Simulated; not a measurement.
## Bands of LiVS2

```
Li V S
1.0
     3.38030    0.00000    0.00000
    -1.69015    2.92743    0.00000
     0.00000    0.00000    6.13810
Li V S
1 1 2
Cartesian
  0.0000 0.0000 3.0690
  0.0000 0.0000 0.0000
  0.0000 1.9516 1.4425
  1.6902 0.9758 4.6956
```

Atoms are numbered in the order listed.

The conventional cell has a = 3.380 Å, b = 3.380 Å, c = 6.138 Å, α = 90.00°, β = 90.00°, γ = 120.00°. Li (atom 1) is surrounded by 6 S at 2.54 Å. V (atom 2) has 6 S at 2.43 Å as nearest neighbours. S (atom 3) is surrounded by 3 V at 2.43 Å and 3 Li at 2.54 Å.

The cell is COD entry 1528269, as deposited and not checked against the literature; nothing was relaxed.

Other magnetic orders may lie lower; this is the state that the run reached.

All numbers below come from an electronic-structure code, DFT, PBE, all-electron LAPW, scalar-relativistic.

Numerical set-up: a Γ-centred 12×12×6 k mesh, Fermi–Dirac smearing of 0.05 eV, basis error target 1 meV/atom, spin-polarised from start moments V2 1.5 μB, ending with a cell moment of 1.82 μB.

Points in fractions of the reciprocal vectors of this cell: Γ (0, 0, 0), M (0.5, 0, 0), K (0.333, 0.333, 0), A (0, 0, 0.5), L (0.5, 0, 0.5), H (0.333, 0.333, 0.5). The path joins them by straight lines in the order Γ–M–K–Γ–A–L–H–A–L; legs that retrace an earlier one aren't tabulated. Energies are in eV from the Fermi level.

(1) List the spin-down levels at H between -8 and 4 eV.

(2) List the spin-up levels at M between -8 and 4 eV.

(3) List the spin-up levels at Γ between -8 and 4 eV.

(4) What is the band gap?

## Answers

(1) -5.18 (×2), -5.05, -4.05, -3.24 (×2), 1.26, 1.40 (×2), 2.77 (×2).

(2) -6.30, -5.22, -4.10, -4.01, -3.43, -2.49, -1.32, -0.04, 0.30, 2.19, 2.31.

(3) -6.47, -3.36 (×2), -1.81, -0.95 (×2), -0.86, -0.78 (×2), 2.19 (×2).

(4) none: bands cross the Fermi level, a metal.

The run behind this (4 atoms in its input) took 80 s of wall time on one thread (processor not recorded). The program was a development build.
